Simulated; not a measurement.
Relax this structure to zero stress and force, keeping its symmetry:

```
Cd Ni C
1.0
     3.86616    0.00000    0.00000
     0.00000    3.86616    0.00000
     0.00000    0.00000    3.86616
Cd Ni C
1 3 1
Direct
  0.50000 0.50000 0.50000
  0.50000 0.00000 0.00000
  0.00000 0.50000 0.00000
  0.00000 0.00000 0.50000
  0.00000 0.00000 0.00000
```

These are results of DFT PBE, scalar-relativistic, plane waves, PAW, not measurements.

Settings: cutoff 420 eV, Γ-centred mesh 10×10×10 on the computed 5-atom cell, Gaussian smearing of 0.10 eV; no spin polarisation.

Q: What does it relax to?

A: The volume goes down by 0.04 Å³/atom to 11.52 Å³/atom, and the energy changes by under 0.1 meV/atom. Final structure:
```yaml
crystal:
  lattice:
    - [3.86211, 0.00000, 0.00000]
    - [0.00000, 3.86211, 0.00000]
    - [0.00000, 0.00000, 3.86211]
  atoms:
    - { symbol: Cd, position: [0.50000, 0.50000, 0.50000] }
    - { symbol: Ni, position: [0.50000, 0.00000, 0.00000] }
    - { symbol: Ni, position: [0.00000, 0.50000, 0.00000] }
    - { symbol: Ni, position: [0.00000, 0.00000, 0.50000] }
    - { symbol: C, position: [0.00000, 0.00000, 0.00000] }
```

Spin polarisation was left out, and a magnetic state may lie lower.

Time and hardware: the PBE cell relaxation behind this (5 atoms in its input) took 32 s (wall time) on one thread (processor not recorded). The program was a development build.
